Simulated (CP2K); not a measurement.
The system is CaC2.

```
CELL_PARAMETERS angstrom
4.21148 0.00000 0.00000
0.65784 4.15978 0.00000
-2.43466 -2.07989 2.73551
ATOMIC_POSITIONS crystal
Ca 0.00000 0.00000 0.00000
C 0.40211 0.40211 0.00000
C 0.59789 0.59789 0.00000
```

The cell comes from a database or a generator and needn't be the stable form of this composition.

Base run:

```yaml
Program: CP2K 2026.2
Functional: PBEsol
Potentials_or_basis: POTENTIAL_UZH Ca GTH-PBE-q10, C GTH-PBE-q4; TZVP-MOLOPT-PBE-GTH basis
Density_cutoff: 9184 eV
k_mesh: 10 × 10 × 10
Occupations: fermi-dirac, width 0.05 eV
Spin: no spin polarisation
```

Its results: band gap on the k mesh 1.21 eV, indirect (least direct gap 2.29 eV); pressure -0.3 GPa; largest force 1.000 eV/Å.

Question: The run is repeated on the same cell with these changes: functional from PBEsol to LDA. What comes out?

Answer: Band gap on the k mesh 1.15 eV, indirect (least direct gap 2.24 eV); pressure -1.9 GPa; largest force 1.182 eV/Å.

LDA binds more tightly than PBEsol, so the same cell stands under less pressure.

Caveats: the potentials were made for another functional, which shifts forces and pressure; the basis of atomic orbitals isn't converged, which shifts pressures, moduli and gaps.

Wall times with 3 atoms in the input: LDA band structure, 56 s; PBEsol band structure, 59 s. They ran on one thread of Arm Neoverse V1. Launch command: `OMP_NUM_THREADS=1 cp2k.psmp -i cac2_bands.inp -o cac2_bands.out`. The times give a sense of scale, and aren't a controlled comparison. The hosts were shared with other jobs, which can slow a run.
